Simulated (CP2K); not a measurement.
The system is AlNi3.

```xyz
4
Lattice="3.5231 0.0000 0.0000 0.0000 3.5231 0.0000 0.0000 0.0000 3.5231" Properties=species:S:1:pos:R:3 pbc="T T T"
Ni    1.7615    1.7615    0.0000
Ni    1.7615    0.0000    1.7615
Ni    0.0000    1.7615    1.7615
Al    0.0000    0.0000    0.0000
```

The cell is a database's computed one.

```yaml
Program: CP2K 2026.2
Task: single point
Functional: PBEsol
Potentials_or_basis: GTH_POTENTIALS Ni GTH-PBE-q18; POTENTIAL_UZH Al GTH-PBE-q3; TZVP-MOLOPT-SR-GTH, TZVP-MOLOPT-PBE-GTH basis
Density_cutoff: 8163 eV
k_mesh: 8 × 8 × 8
Occupations: fermi-dirac, width 0.05 eV
Spin: collinear spin, ferromagnetic start
Starting_moments: "[1.0, 1.0, 1.0, 0.0] μB"
```

On this cell: pressure 0.5 GPa; largest force zero by symmetry; net moment 0.74 μB per cell; site moments Ni +0.26; Al -0.04 μB.

The same run follows on a disturbed copy (atoms moved at random, drawn with an rms of 0.05 Å):

```
CELL_PARAMETERS angstrom
3.52305 0.00000 0.00000
0.00000 3.52305 0.00000
0.00000 0.00000 3.52305
ATOMIC_POSITIONS crystal
Ni 0.50269 0.49641 0.01358
Ni 0.50059 0.00624 0.49795
Ni 0.98379 0.49754 0.50453
Al 0.99986 0.99934 0.99802
```

**Question.** What changes?

**Answer.** The energy moves by +8.4 meV/atom; pressure 0.8 GPa; largest force 0.625 eV/Å; net moment 0.74 μB per cell; site moments Ni +0.26; Al -0.04 μB.

Forces on the atoms (eV/Å):
```
Ni  -0.358  0.205 -0.421
Ni  -0.295 -0.294  0.264
Ni   0.599  0.169  0.058
Al   0.085 -0.089  0.078
```

Stress tensor (GPa, compression positive):
```
 0.80  0.18  0.23
 0.18  0.87 -0.21
 0.23 -0.21  0.87
```

The forces don't sum to zero, so they hold noise of the program's grid.

Caveats: the potentials were made for another functional, which shifts forces and pressure; the basis of atomic orbitals isn't converged, which shifts pressures, moduli and gaps.

Run times: of two timed runs behind this (PBEsol single point; inputs of 4 atoms), the shorter needed 2 min of wall time and the longer 5.6 min, on 3 MPI ranks of Arm Neoverse V1. Launch command: `OMP_NUM_THREADS=1 mpirun -n 3 cp2k.psmp -i alni3_scf.inp -o alni3_scf.out`. The hosts were shared with other jobs, which can slow a run.
